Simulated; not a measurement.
TaRu (P4/mmm)

Level of theory: DFT PBEsol, scalar-relativistic, plane waves, PAW.

Settings: cutoff 420 eV, Γ-centred mesh 14×14×12 on the computed 2-atom cell, Gaussian smearing of 0.10 eV; no spin polarisation.

The structure is relaxed at this level of theory with its symmetry kept. Whether it is the stable form of this composition wasn't checked.

Symmetry: P4/mmm, No. 123, tetragonal system. The conventional cell has a = 3.023 Å, b = 3.023 Å, c = 3.387 Å, α = 90.00°, β = 90.00°, γ = 90.00°. Ta (site symmetry 4/mmm) has 8 Ru at 2.73 Å and 4 Ta at 3.02 Å as nearest neighbours. Around Ru (site symmetry 4/mmm) lie 8 Ta at 2.73 Å and 4 Ru at 3.02 Å.

| Item | Value |
| --- | --- |
| Volume per atom | 104.5 bohr³ |
| Formation energy from the elements' standard states (uncorrected) | -0.293 eV/atom |
| Kohn–Sham band gap | none (metal) |
| Density of states at the Fermi level | 2.00 states/eV per cell |
| Löwdin character within 0.5 eV of the Fermi level | Ta 5d 51 %, Ru 4d 40 %, unprojected 4 % |
| Bulk modulus | 274 GPa |
| Its pressure derivative | 4.4 |
| Bader charges (e) | Ta (1 in the cell) 1.08, Ru (1 in the cell) -1.08 |

Spin-orbit coupling is left out, which matters for the bands of heavy elements.

Run times: 11 of the runs behind this took 4.1 to 78 s of wall time each (median 20 s), on 1 to 4 threads of various Arm Neoverse and Intel Xeon processors (where recorded). Some hosts were shared, so the times are rough. The program was a development build.
